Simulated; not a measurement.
# One run on EuN (Fm-3m): total moment held at 0 μB

These are results of DFT, PBE, PAW with the program's default frozen-core files, scalar-relativistic, not measurements.

Command: `dft run input.yaml --threads 1 --pin off --max-ram 3072MiB --backend cpu --events-out ev --progress --plain --runs-dir out`

```yaml
crystal:
  lattice:
    - [0.0, 2.507, 2.507]
    - [2.507, 0.0, 2.507]
    - [2.507, 2.507, 0.0]
  atoms:
    - { symbol: Eu, position: [0.0, 0.0, 0.0] }
    - { symbol: "N", position: [0.5, 0.5, 0.5] }
magnetization:
  spin_polarized: true
  initial_magnetization: 0.0
  spin_locking: { lock_magnetization: hard }
kpoints:
  mp_grid: { grid: [11, 11, 11] }
scf:
  occupations: { method: fermi_dirac, width: 0.05 }
hamiltonian:
  xc: pbe
  pseudopotentials: { kind: paw }
output:
  forces: true
  stress: true
  eigenvalues: true
  write_density: true
  write_potential: true
  elf: true
  volumetric_format: npy
```

The program prints:

```
Warning: output.stress: scf.convergence.dr2_threshold = 1e-7 eV (the SCF's general default) is looser than the 2e-10 eV advised for a printed stress (1e-10 eV for each atom of the cell: 2). What an SCF threshold leaves in a stress goes as its square root, and in the free energy as the threshold itself, and one threshold admits the most on a small cell: of the crystals measured, under no hybrid fun …
band count auto-derived: 18, from the close of a first SCF at 15 (N_el = 22.0; filled up to band 11; 15 by the electrons, moments and atoms)
Engine: dft
Pseudopotentials: kind: paw
Pseudopotential: Eu, paw, valence charge 17, recommended cutoff 420 eV (normal), Eu.paw
Pseudopotential: N, paw, valence charge 5, recommended cutoff 420 eV (normal), N.paw
Functional definition: PBE
  parameter kappa = 0.804
  parameter beta = 0.06672455060314922
  exchange = pbe_x(kappa = kappa, mu = beta*pi^2/3)
  correlation = pbe_c(beta = beta)
Crystal: 2 atoms, lattice volume = 31.513 Å³
Basis set: ecut = 420 eV, 609 PW (Γ), exchange–correlation on 48×48×48 points (8 copies of the dense FFT grid, shifted against one another)
Bands: 15, of which v1, the nominal top of the filled ones, is band 11 counted from 1 (10 counted from 0)
Symmetry: 48 space group operations
Space group: Fm-3m (ITA 225), of the structure as read, at distance tolerance 3.2e-5 Å
k-points: 56 of 1331
Non-local potential: Eu, projectors of the file, l = 0: 3, l = 1: 2, l = 2: 2, l = 3: 3
Non-local potential: N, projectors of the file, l = 0: 2, l = 1: 2, l = 2: 1
PAW form: soft (Blöchl's): semilocal exchange-correlation on the pseudo side does not see the compensation charge
PAW one-centre angular grid: Eu, 590 points (default); XC on 64 Gauss nodes
PAW one-centre angular grid: N, 110 points (default); XC on 64 Gauss nodes
Initial density: superposition of atomic densities (chi_scale 0.1, normalization cell)
Initial wavefunctions: pseudopotential atomic-orbital guess
Functional: x = pbe(κ = 0.804, μ = 0.2195149727645171), c = pbe(β = 0.06672455060314922)
SCF iter   1: F=—  HF=-9149.741702 eV  |F-HF|=—  |Δ(HF+E_count)|=         —  Δρ=1.28e-1 (↑1.28e-1 ↓1.28e-1)  dr2=2.35e1  dr2_m=0.00e0  M=0.000 μB ∫|m|=0.000 μB  β_m=0.30  ethr=3.10e-3  ⟨swp⟩=5.0  Hψ=3518  notcnv=0
preconditioner: auto → Kerker (q_TF=auto, 2.570 Å⁻¹)  [metal: Δε(μ)=0.004 eV  Ē_g=9.673 eV  σ=0.050 eV  W_gap=0.02  n_scr=14 (ndim 8)  ℏωp=29.6 eV  f_vac=0.000  D(μ)=26.20/eV (n_scr^D=940)]
spin=Collinear: Kerker preconditioning applied to the charge; magnetization (m = ρ↑ − ρ↓) channel mixes plain (no charge-response kernel on spin).
[...]
SCF 1, on 15 bands, converged in 13 iterations: F = -9146.346425 eV; the run's SCF on all bands comes behind
  greatest PAW one-centre occupation: 0.991 electrons in one spin orbital (limit 2), on the Eu atom at site 0 (counted from 0), in its partial waves of l = 0
The result of the SCF on 15 bands, without a stress, told ahead of the SCF on all bands, whose result is the run's:
SCF converged after 13 iterations
Stability checked in part: among states of this total moment the steps that led to this state did not find it unstable. No probe was made; neither looks for a lower state of another moment (fixed_total_moment; see scf.lower_state_search)
[...]
Spin contamination: 2.8635 ħ² per cell (⟨S²⟩ above its minimum at these occupations)
Per-site moments (μB) at R_I (Å): [(0.11235724429575962, 1.0341375000000002), (-0.12027372060691792, 1.0341375000000002)]
Free energy (F): -9148.259268 eV
Harris-Foulkes:  -9148.259268 eV  (|F-HF|=2.41e-9)
Internal energy: -9148.220037 eV  (E = F + TS)
E sigma→0 (E₀):  -9148.239653 eV
Entropy (-TS):   -0.039231 eV (-19.616 meV/atom)
Fermi energy:    14.036591 (↑ 13.904727, ↓ 14.234040) eV
--- Per-component energies (eV) ---
  E_band       = 75.732062
  E_kinetic    = 500.475817
  E_local      = -1707.599679  (includes V_loc(G=0)·N_el)
  E_nonlocal   = 477.920089
  E_hartree    = 652.113194
  E_xc         = -247.652634
  E_vxc        = -292.427143  (∫ρ·V_xc dr)
  E_paw        = -6490.209825  (= ΣΔE_a)
  E_vpaw       = -206.865014  (= ΣTr[D̂ρ^β])
  E_aug_tail   = 0.000092  (compensation charges beyond the density's cutoff)
  E_ewald      = -2333.267092
  E_smearing   = -0.039231  (= −TS)
  E_closure    = 0.000000  (closes the sum)
  Σ components = -9148.259268   (vs F -9148.259268, Δ=0.00e0)
--- Forces (eV/Å), atoms counted from 1 ---
  atom   1  Eu     0.00000000    -0.00000000    -0.00000000
  atom   2  N      0.00000000    -0.00000000     0.00000000
  max |Σ_I F_I| component: 3.21e-29 eV/Å
--- Stress (GPa, compression-positive) ---
       -1.695742      -0.000000       0.000000
       -0.000000      -1.695742       0.000000
        0.000000      -0.000000      -1.695742
  P = ⅓ Tr σ = -1.6957 GPa (-16.957 kbar)
--- Band table (eV; the first three rows and the last of 152) ---
  [... 4 further k-point lines left out ...]
```

Site moments (μB): Eu1 0.11, N2 -0.12. Cell moment 0.00 μB.

Without U a semilocal functional puts the f levels too near the Fermi level, which can change moments and the order of magnetic states; site and cell moments are spin moments. Spin–orbit coupling is left out although heavy atoms are present. In at least one run the program's final test of stability wasn't made or came to no verdict. With open f shells a run can end in a state that isn't the lowest. None of this fixes the real material's magnetic order: only patterns that fit the cell were computed, at zero temperature, with a functional that can overstate moments.

It took 2.7 min on 1 thread of Intel(R) Xeon(R) Platinum 8259CL CPU @ 2.50GHz (Skylake/Cascade Lake), on a shared host, peak memory 0.95 GiB.
